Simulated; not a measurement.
A first try at a relaxation of cell and ions of CdO, space group Fm-3m, using the DFT code, driven from Python.

The script, `vcrelax_cdo.py`:
```python
'''Relax cell and ions of CdO.'''

import warnings

import dft as az
from ase.data import atomic_numbers
import numpy as np
import spglib

OCCUPATIONS = 'Fixed'
FUNCTIONAL = 'pbesol'
DISPERSION = 'd3bj'

def edges_and_angles(cell):
    cell = np.asarray(cell)
    a, b, c = np.linalg.norm(cell, axis=1)
    cosines = cell[1] @ cell[2] / (b * c), cell[0] @ cell[2] / (a * c), cell[0] @ cell[1] / (a * b)
    return (a, b, c, *np.degrees(np.arccos(cosines)))

warnings.simplefilter('ignore', az.DeckWarning)

cdo = (
    az.Lattice.from_parameters(3.322695, 3.322695, 3.322695, alpha=60.0, beta=60.0, gamma=60.0)
    .atom('Cd', [0.0, 0.0, 0.0])
    .atom('O', [0.5, 0.5, 0.5])
)

# every cell quantity that the symmetry leaves free
base = cdo.calculation()
base = base.kpoints(8, center='gamma').basis(38 * az.Ry)
base = base.occupations(OCCUPATIONS).functional(FUNCTIONAL, dispersion=DISPERSION)
base = base.relax(max_steps=60, cell=True, stress_tolerance=0.05)
steps = []


def collect(event):
    if event['event'] == 'relax_step':
        steps.append(event['data'])


outcome = base.session().plan().execute(on_event=collect)
data = outcome.report
print('step   energy (eV)     max comp. (eV/A)   P (GPa)  SCF')
for s in steps:
    print(f'{s["step"]:4d} {s["lagrangian_ev"]:15.5f} {s["allowed_force_max_ev_ang"]:12.4f} {s["pressure_gpa"]:10.3f} {s["n_scf"]:5d}')

first, last = steps[0], steps[-1]
symbols = [site.symbol for site in outcome.lattice.sites]
print(f'energy gained {first["lagrangian_ev"] - last["lagrangian_ev"]:.4f} eV in {len(steps) - 1} steps')
for label, vectors in (('before', first['cell_ang']), ('after', outcome.lattice.cell_ang)):
    print(label, 'a b c (A) {:.4f} {:.4f} {:.4f}  angles {:.2f} {:.2f} {:.2f}'.format(*edges_and_angles(vectors)), f' V = {abs(np.linalg.det(vectors)):.3f} A^3')
print('final stress xx yy zz (GPa, compression positive):', np.round(np.diag(data['stress_gpa']), 3) + 0.0)

print('relaxed fractional positions')
for site in outcome.lattice.sites:
    print(f'  {site.symbol:2s}', ' '.join(f'{v % 1:8.5f}' for v in np.round(site.position_frac, 5)))

fractions = [site.position_frac for site in outcome.lattice.sites]
numbers = [atomic_numbers[s] for s in symbols]
for tolerance in (1e-3, 1e-2, 1e-1):
    print(f'space group at {tolerance} A:', spglib.get_spacegroup((outcome.lattice.cell_ang, fractions, numbers), symprec=tolerance))

energy = data['free_energy_ev']
print('CdO: {:.6f} eV = {:.6f} Ry = {:.6f} Ha'.format(energy, energy / 13.605693, energy / 27.211386))
print('Fermi level {:.4f} eV, {} k-points, {} symmetry operations'.format(data['fermi_energy_ev'], data['n_kpoints'], data['n_symmetry_ops']))
```

`python vcrelax_cdo.py` gives:
```text
RunWarning: iter 1: σ=0 fill of 13 bands saw a band overlap (occupied 12.7681 eV > unoccupied 12.0963 eV) — on an unconverged iterate often a transient of an unconverged empty band; one that stands [...]
RunWarning: the bands overlap at the fill by count (13 filled at each k-point of a channel): the highest filled level, 13.127657 eV at k-index 4, stands 0.4624 eV over the lowest empty one, 12.665255 [...]
step   energy (eV)     max comp. (eV/A)   P (GPa)  SCF
   1     -8744.99658       0.0000     -4.112     6
   2     -8745.00581       0.0000      0.923     6
   3     -8745.00622       0.0000     -0.051     5
   4     -8745.00622       0.0000     -0.001     3
   5     -8745.00617       0.0000      0.001     5
energy gained 0.0096 eV in 4 steps
before a b c (A) 3.3227 3.3227 3.3227  angles 60.00 60.00 60.00  V = 25.939 A^3
after a b c (A) 3.2913 3.2913 3.2913  angles 60.00 60.00 60.00  V = 25.212 A^3
final stress xx yy zz (GPa, compression positive): [0.001 0.001 0.001]
relaxed fractional positions
  Cd  0.00000  0.00000  0.00000
  O   0.50000  0.50000  0.50000
space group at 0.001 A: Fm-3m (225)
space group at 0.01 A: Fm-3m (225)
space group at 0.1 A: Fm-3m (225)
CdO: -8745.006172 eV = -642.746104 Ry = -321.373052 Ha
Fermi level 13.1277 eV, 29 k-points, 48 symmetry operations
```
(Warnings from the package without file and line, shortened, repeats left out.)

The script ran to its end, but the result can't be trusted. Why?

The fault: fixed occupations, though the bands overlap at this level of theory. The correction:

```diff
--- before
+++ after
@@ -9,3 +9,4 @@
 
-OCCUPATIONS = 'Fixed'
+OCCUPATIONS = 'fermi_dirac'
+WIDTH_EV = 0.1
 FUNCTIONAL = 'pbesol'
@@ -30,3 +31,3 @@
 base = base.kpoints(8, center='gamma').basis(38 * az.Ry)
-base = base.occupations(OCCUPATIONS).functional(FUNCTIONAL, dispersion=DISPERSION)
+base = base.occupations(OCCUPATIONS, width=WIDTH_EV).functional(FUNCTIONAL, dispersion=DISPERSION)
 base = base.relax(max_steps=60, cell=True, stress_tolerance=0.05)
```

After the fix:

```console
$ python vcrelax_cdo.py
step   energy (eV)     max comp. (eV/A)   P (GPa)  SCF
   1     -8745.00036       0.0000     -4.061     6
   2     -8745.00936       0.0000      0.909     6
   3     -8745.00976       0.0000     -0.049     6
   4     -8745.00971       0.0000     -0.047     8
energy gained 0.0094 eV in 3 steps
before a b c (A) 3.3227 3.3227 3.3227  angles 60.00 60.00 60.00  V = 25.939 A^3
after a b c (A) 3.2921 3.2921 3.2921  angles 60.00 60.00 60.00  V = 25.228 A^3
final stress xx yy zz (GPa, compression positive): [-0.047 -0.047 -0.047]
relaxed fractional positions
  Cd  0.00000  0.00000  0.00000
  O   0.50000  0.50000  0.50000
space group at 0.001 A: Fm-3m (225)
space group at 0.01 A: Fm-3m (225)
space group at 0.1 A: Fm-3m (225)
CdO: -8745.009711 eV = -642.746364 Ry = -321.373182 Ha
Fermi level 13.4482 eV, 29 k-points, 48 symmetry operations
```

Total energies depend on the potentials; only differences at equal settings carry meaning. A total without «per atom» is that of the cell as typed. Forces vanish by symmetry, so the ions can't move, and the end may be a saddle. Dispersion corrections can be off by several per cent in the lattices of metals, and by several GPa in the pressure at a fixed cell. For a metal this k-point mesh is coarse: on a finer one energies can move by several to tens of meV an atom and pressures by half a GPa or more, differences at one mesh by less. An absolute Fermi energy rests on an arbitrary zero of the periodic potential and has no direct meaning. Energies along a relaxation are free energies. Rows at an unchanged volume are solved on a plane-wave basis chosen afresh for that cell, so the energy jumps there and such rows are no steps of the walk. Edges and angles are those of the cell as typed, here a primitive one, not of the conventional cell. The structure is a deposited one; some such entries were measured under pressure or heat, so a shift against it needn't be the functional's error alone. Hardware and time: 3.9 s on 1 thread of Arm Neoverse V2, on a shared host, peak memory 0.35 GiB.
